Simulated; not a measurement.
**How far is PAW off for CrN?**

```
Cr N
1.0
     0.00000    2.07200    2.07200
     2.07200    0.00000    2.07200
     2.07200    2.07200    0.00000
Cr N
1 1
Direct
  0.00000 0.00000 0.00000
  0.50000 0.50000 0.50000
```

Atom numbers follow the list: Cr1, N2.

The cell is COD entry 1010974, as deposited and not checked against the literature; nothing was relaxed.

The magnetic state is the one reached from the start moments; no search over orders was made, so it needn't be the ground state.

Methods: DFT, PBE, PAW with the program's default frozen-core files, scalar-relativistic; DFT, PBE, all-electron PAW with datasets made for the crystal, scalar-relativistic; DFT, PBE, all-electron LAPW, scalar-relativistic.

For PAW: a Γ-centred 14×14×14 k mesh, Fermi–Dirac smearing of 0.05 eV, cutoff 420 eV, spin-polarised from start moments Cr1 3 μB. The crystal-made all-electron datasets (AE datasets) take a cutoff of 420 eV at this cell. LAPW targets a basis error of 0.5 meV/atom. The runs share mesh, smearing and spin set-up. Plane-wave (PAW) pressures include the program's estimate of the Pulay term.

Stress and pressure are positive in compression.

Levels count from the Fermi level.

```tsv
quantity	PAW	AE datasets	LAPW
pressure (GPa)	-0.15	0.17	0.17
moment of the cell (μB)	2.436	2.456	2.456
highest filled spin-up level at X (eV)	-0.342	-0.350	-0.350
lowest empty spin-up level at X (eV)	1.544	1.573	1.573
highest filled spin-up level at Γ (eV)	-1.174	-1.152	-1.152
```

PAW's pressure differs from the LAPW value by -0.32 GPa.

Cost: 3 timed runs behind this (inputs of 2 atoms) needed 32 to 76 s of wall time each, on one thread (processor not recorded). The program was a development build.
